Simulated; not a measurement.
**From a trial cell to the properties of LaOF**

**The experiment.** The Crystallography Open Database holds a cell as deposited of trigonal LaOF (space group R-3m), temperature not stated (2015, doi:10.1039/c5dt04028k): a, c = 4.053, 20.220 Å, 15.98 Å³/atom.

Computed with an electronic-structure code (plane waves, PAW, 500 eV cutoff): r²SCAN, scalar-relativistic, no spin polarisation, 8×8×8 k-mesh, Gaussian smearing of 0.05 eV; PAW files: the program's generated set soft_2.

The chain of runs began from a cell as deposited in COD, expanded in volume.

Starting cell, 1 % over the database's volume:

```yaml
crystal:
  lattice:
    - [2.03323, 1.17389, 6.76239]
    - [-2.03323, 1.17389, 6.76239]
    - [0.00000, -2.34777, 6.76239]
  atoms:
    - { symbol: La, position: [0.24216, 0.24216, 0.24216] }
    - { symbol: La, position: [0.75784, 0.75784, 0.75784] }
    - { symbol: O, position: [0.12227, 0.12227, 0.12227] }
    - { symbol: O, position: [0.87773, 0.87773, 0.87773] }
    - { symbol: F, position: [0.36998, 0.36998, 0.36998] }
    - { symbol: F, position: [0.63002, 0.63002, 0.63002] }
```

The first steps of the search for zero pressure:

```csv
run,level,k-mesh,kind,V (Å³/atom),P (GPa),gap on the mesh (eV)
1,"PBE, 420 eV",6×6×6,cell and atoms relaxed,16.21,-0.1,4.23
2,r²SCAN,8×8×8,"shape and atoms relaxed, volume fixed",16.21,-1.9,4.73
```

**Question.** At which volume does r²SCAN reach zero pressure?

**Answer.** 15.95 Å³/atom, about 1.2 % under the start.

The steps that followed:

```csv
run,level,k-mesh,kind,V (Å³/atom),P (GPa),E − E(final) (meV/atom),gap on the mesh (eV)
3,r²SCAN,8×8×8,"shape and atoms relaxed, volume fixed",16.01,-0.5,0.1,4.75
4,r²SCAN,8×8×8,"shape and atoms relaxed, volume fixed",15.95,0.0,0.0,4.75
```

The cell is relaxed to zero pressure at this level.

The final structure (symmetry read at 0.01 Å). Symmetry: R-3m, No. 166, trigonal system. The conventional cell has a = 4.049 Å, b = 4.049 Å, c = 20.222 Å, α = 90.00°, β = 90.00°, γ = 120.00°. La (site symmetry 3m) has 4 O at 2.41 to 2.42 Å and 4 F at 2.58 to 2.60 Å as nearest neighbours. O (site symmetry 3m) has 4 La at 2.41 to 2.42 Å as nearest neighbours. F (site symmetry 3m) is surrounded by 4 La at 2.58 to 2.60 Å and 3 F at 2.78 Å and 3 O at 2.91 Å. (Neighbours are counted to 15 % beyond the shortest distance.)

- At the final geometry the gap, band path included, is 4.67 eV.
- The equation of state gives B0 = 119 GPa and B0′ = 5.6.
- Against the elements' standard states, run alike and uncorrected, the formation energy is -4.16 eV/atom.
- The runs in the table took roughly 14 core-minutes.

**Why it comes out so.**

Formal charges La³⁺, O²⁻, F⁻ balance and leave closed shells on every ion, so a band insulator is expected, and the gap is 4.67 eV.

Bader charges against formal ones: La +2.21 (+3), O −1.37 (−2), F −0.84 (−1). The cations give up 74 % of the formal charge; Bader charges stay under formal ones because the anions' density reaches into the cations' basins.

**Comparison.** The computed cell (4.049, 20.222 Å, 15.95 Å³/atom) differs from the database's by −0.2 % in volume, about −0.1 % in length. Agreement this close is partly luck: the calculation is for a static lattice, the crystal has zero-point motion and thermal expansion, roughly 0.7 to 1.6 % in volume at 300 K (room temperature assumed) by Grüneisen's rule, γ·3k_BT/(B0·V0) with γ of 1 to 2.5.

Semilocal functionals underestimate band gaps, commonly by a third or more. Scalar-relativistic only: spin–orbit splittings of the heavy atoms' levels are missing.

For this crystal the k-mesh misses a band edge: under r²SCAN at the relaxed cell a band path gives a gap of 4.67 eV where the mesh alone gives 4.75 eV, so gaps on the mesh are upper bounds.
